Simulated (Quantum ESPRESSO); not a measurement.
Crystal: Mo2C.

```xyz
3
Lattice="3.0560 0.0000 0.0000 -1.5280 2.6466 0.0000 0.0000 0.0000 4.6390" Properties=species:S:1:pos:R:3 pbc="T T T"
Mo    1.5280    0.8822    3.4803
Mo    0.0000    1.7644    1.1587
C     0.0000    0.0000    2.3195
```

The cell comes from a database or a generator and needn't be the stable form of this composition.

Program: Quantum ESPRESSO 7.5. Alike in all runs: task band structure; no spin polarisation; cell as given; smearing fermi-dirac 0.05 eV.

Task: Order these runs on this cell by their pressure, lowest first.
A. level LDA; potentials or basis GBRV 1.5 LDA; k mesh 10 × 10 × 6; cutoff (eV) 612; SCF threshold 6e-10 Ry; form of the LDA correlation PZ81
B. level PBEsol; potentials or basis GBRV 1.5 PBEsol; k mesh 10 × 10 × 6; cutoff (eV) 612; SCF threshold 6e-10 Ry
C. level r2SCAN; potentials or basis SG15 PBE 1.2; k mesh 8 × 8 × 4; cutoff (eV) 1197; symmetry off; SCF threshold 1e-08 Ry

Result: A (-11.1 GPa), B (-6.6 GPa), C (-1.5 GPa).

Caveats: the potentials were made for another functional, which shifts forces and pressure (some runs).

Wall times with 3 atoms in the input: LDA band structure, 16 s; PBEsol band structure, 18 s; r2SCAN band structure, 3.2 min. They ran on 2 MPI ranks of Intel Xeon 6975P-C (Granite Rapids). This isn't a like-for-like benchmark. The hosts were shared with other jobs, which can slow a run.
